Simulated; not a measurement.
# Co across functionals

```
CELL_PARAMETERS angstrom
2.51900 0.00000 0.00000
-1.25950 2.18152 0.00000
0.00000 0.00000 4.09100
ATOMIC_POSITIONS crystal
Co 0.33333 0.66667 0.25000
Co 0.66667 0.33333 0.75000
```

Atom numbers follow the list: Co1, Co2.

The geometry is COD entry 9011615, unchecked; take it as a test cell. It differs from other determinations.

One fixed cell is solved with several functionals by all-electron LAPW, scalar-relativistically. A positive pressure means that the functional wants a larger cell.

Settings: a Γ-centred 19×19×10 k mesh, Fermi–Dirac smearing of 0.05 eV, basis error target 0.5 meV/atom, spin-polarised from start moments Co1 2, Co2 2 μB.

Problem. Order the settings by the pressure that they give at this fixed cell, lowest first.
A. LDA
B. PBEsol
C. PBE
D. r²SCAN

Solution. A (-24.0 GPa), B (-16.19 GPa), D (-11.25 GPa), C (-6.74 GPa).

| setting | P (GPa) | spin moment on Co1 (μB) | lowest spin-up level at Γ above −25 eV, from the valence-band top or, without a gap, the Fermi level (eV) |
| --- | --- | --- | --- |
| PBE | -6.74 | 1.70 | -8.82 |
| LDA | -24.00 | 1.65 | -8.82 |
| PBEsol | -16.19 | 1.70 | -8.87 |
| r²SCAN | -11.25 | 1.89 | -9.25 |

Run times: 4 timed runs behind this (inputs of 2 atoms) took 68 s to 2.4 min of wall time each, on one thread (processor not recorded). Launch command of the longest: `dft run input.yaml --threads 1 --pin off --max-ram 3072MiB --backend cpu --events-out ev --progress --plain --runs-dir out`. The program was a development build.
